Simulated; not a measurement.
# YMg₃: moving Y off its site

YMg₃, Fm-3m, a = 7.326 Å. The structure is a Materials Project entry; whether it is the stable form wasn't checked. The program: PBE, PAW, 420 eV, Γ-centred 12×12×12 mesh on 4 atoms, Gaussian smearing 0.15 eV; no spin polarisation.

```
Y Mg
1.0
     0.00000    3.66283    3.66283
     3.66283    0.00000    3.66283
     3.66283    3.66283    0.00000
Y Mg
1 3
Direct
  0.00000 0.00000 0.00000
  0.25000 0.25000 0.25000
  0.50000 0.50000 0.50000
  0.75000 0.75000 0.75000
```

Atom 1 (Y) moves by x along the unit vector (0.000, 1.000, 0.000), with its periodic images; all else is held. y is the free energy of the cell over the start, F the force along the path summed over the moved atoms. Symmetry makes y even in x.

| x (Å) | y (meV) | F (eV/Å) |
| --- | --- | --- |
| -0.200 | ? | ? |
| -0.100 | 27.4 | 0.55 |
| 0.000 | 0.0 | 0.00 |
| 0.025 | 1.7 | -0.14 |
| 0.050 | 6.8 | -0.27 |
| 0.075 | 15.4 | -0.41 |
| 0.125 | 42.8 | -0.68 |
| 0.150 | 61.6 | -0.82 |
| 0.175 | 83.9 | -0.96 |

**Question.** Fit y = c2 x² + c4 x⁴ to the energies of the other rows, give the force constant, and predict energy and force of the missing row.

**Answer.** Least squares on the rows shown. y = 2737 x² + 68.43 x⁴. The force constant is 2 c2 = 5.47 eV/Å² (for all images moving together, not for a lone atom). The force −dy/dx at the missing row is 1.10 eV/Å (computed 1.10). At x = -0.200 the fit asked for gives 109.6 meV. The run gave 109.6 meV, the same to the digits shown.

Cost: 9 runs of about 8.5 core-minutes in all, on Arm Neoverse N1 (shared hosts).